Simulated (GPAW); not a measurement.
Set up this calculation in GPAW 26.7.0, as an ASE script.

| Property | Result |
| --- | --- |
| Task | relaxation of cell and atoms |
| Functional | PBEsol |
| Potentials or basis | PAW data sets generated in the run's folder for this functional |
| Cutoff | 600 eV |
| Basis | pw |
| k mesh | 5 × 5 × 4 |
| Occupations | fermi-dirac, width 0.05 eV |
| Spin | no spin polarisation |
| Maxiter | 150 |
| Optimizer | BFGS |
| Fmax | 0.02 eV/Å |
| Max steps | 60 |
| Convergence | density=1e-05 forces=0.0001 |

TiSe:

```
Se Ti
1.0
     4.17836    0.00000    0.00000
     0.00000    4.17836    0.00000
     0.00000    0.00000    5.98442
Se Ti
2 2
Direct
  0.00000 0.50000 0.76056
  0.50000 0.00000 0.23944
  0.00000 0.00000 0.00000
  0.50000 0.50000 0.00000
```

The cell comes from a database or a generator and needn't be the stable form of this composition.

The input as run:

run.py

```python
from ase import Atoms
from ase.filters import FrechetCellFilter
from ase.io import write
from ase.optimize import BFGS
from gpaw import GPAW, PW, setup_paths

setup_paths.insert(0, '.')

atoms = Atoms(['Se', 'Se', 'Ti', 'Ti'],
              cell=[[4.178357, 0.0, 0.0],
                    [0.0, 4.178357, 0.0],
                    [0.0, 0.0, 5.984423]],
              scaled_positions=[[0.0, 0.5, 0.760556],
                                [0.5, 0.0, 0.239444],
                                [0.0, 0.0, 0.0],
                                [0.5, 0.5, 0.0]],
              pbc=True)

calc = GPAW(mode=PW(600),
            xc='PBEsol',
            kpts={'size': (5, 5, 4), 'gamma': True},
            occupations={'name': 'fermi-dirac', 'width': 0.05},
            nbands=34,
            convergence={'density': 1e-05, 'forces': 0.0001},
            maxiter=150,
            txt='gpaw.txt')
atoms.calc = calc
opt = BFGS(FrechetCellFilter(atoms), trajectory='relax.traj', logfile='-')
done = opt.run(fmax=0.02, steps=60)
calc.write('gs.gpw')
write('result.traj', atoms)
print('Converged:', done)
print('Cell:', atoms.cell.cellpar().round(4))
print('Volume:', round(atoms.get_volume(), 4))
print(atoms.get_scaled_positions().round(5))
```

Potentials or basis: PAW data sets generated in the run's folder for this functional, pw.

The run is started by

```sh
$ gpaw-setup -f PBEsol Se Ti
$ OMP_NUM_THREADS=1 python run.py
```

It gave:

The relaxed volume is 22.52 Å³/atom. The relaxed cell is a = 4.114 Å, b = 4.114 Å, c = 5.321 Å, α = 90.00°, β = 90.00°, γ = 90.00° and the space group after relaxing (to 0.05 Å) is P4/nmm (No. 129). The energy gained by relaxing is 15.4 meV/atom, the ionic steps are 14 and the pressure after relaxing is 0.0 GPa. The band gap on the k mesh is none (metal or under the smearing width).

Caveat: the real-space grid changes only in steps as the cell moves; this functional lacks dispersion, which binds the layers, so the pressure and a relaxed spacing across them are unreliable.

Run time: 3.4 min on 1 thread of AMD EPYC 9R45 96-Core Processor (Zen 5) (shared host), peak memory 0.28 GiB.
